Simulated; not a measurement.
Relaxing MoC

Computed with an electronic-structure code, DFT PBE, scalar-relativistic, plane waves, PAW. (420 eV cutoff, 18×18×14 k-mesh, Gaussian smearing of 0.10 eV, no spin polarisation)

What was changed: relaxed at 10 GPa.

Other phases may be more stable at this pressure.

Input:

```yaml
crystal:
  lattice:
    - [2.8885080265, 0.0, 0.0]
    - [-1.4442540133, 2.50152133, 0.0]
    - [0.0, 0.0, 2.8008156025]
  atoms:
    - { symbol: Mo, position: [0.0, 0.0, 0.0] }
    - { symbol: C, position: [0.3333333333, 0.6666666667, 0.5] }
basis:
  ecutwfc: 420
kpoints:
  mp_grid: { grid: [18, 18, 14] }
hamiltonian:
  xc: pbe
scf:
  occupations: { method: gaussian, width: 0.1 }
output:
  forces: true
  stress: true
  eigenvalues: true
relax:
  adjacent_minimum: "off"
  f_tol: 0.008
  max_steps: 50
  cell: { stress_tol: 0.08, p_target: 10.0 }
```

F is the free energy. Steps run on the plane waves of an earlier cell, but the last one, and at times one on the way, on a freshly chosen basis, so a repeated geometry can differ a little in energy. The relaxation lowers the enthalpy F + PV at the target pressure, so F itself can rise.

Steps:

```json
{"step": "1", "F − F(1) (eV)": "0.0000", "largest force component (eV/Å)": "0.000", "V (Å³/atom)": "10.119", "P (GPa)": "10.15"}
{"step": "2", "F − F(1) (eV)": "0.0003", "largest force component (eV/Å)": "0.000", "V (Å³/atom)": "10.117", "P (GPa)": "10.08"}
{"step": "3", "F − F(1) (eV)": "-0.0004", "largest force component (eV/Å)": "0.000", "V (Å³/atom)": "10.122", "P (GPa)": "9.99"}
{"step": "4", "F − F(1) (eV)": "-0.0004", "largest force component (eV/Å)": "0.000", "V (Å³/atom)": "10.122", "P (GPa)": "9.99"}
```

Relaxed structure:

```cif
data_structure
_symmetry_space_group_name_H-M 'P 1'
_symmetry_Int_Tables_number 1
_cell_length_a 2.8875
_cell_length_b 2.8875
_cell_length_c 2.8035
_cell_angle_alpha 90.000
_cell_angle_beta 90.000
_cell_angle_gamma 120.000
_cell_volume 20.24
loop_
_atom_site_label
_atom_site_type_symbol
_atom_site_fract_x
_atom_site_fract_y
_atom_site_fract_z
_atom_site_occupancy
Mo1 Mo 0.00000 0.00000 0.00000 1
C1 C 0.33333 0.66667 0.50000 1
```

Symmetry: P-6m2, No. 187, hexagonal system. The conventional cell has a = 2.888 Å, b = 2.888 Å, c = 2.803 Å, α = 90.00°, β = 90.00°, γ = 120.00°. Mo (site symmetry -6m2) is surrounded by 6 C at 2.18 Å. Around C (site symmetry -6m2) lie 6 Mo at 2.18 Å.

The run converged. The run took roughly 40 core-seconds.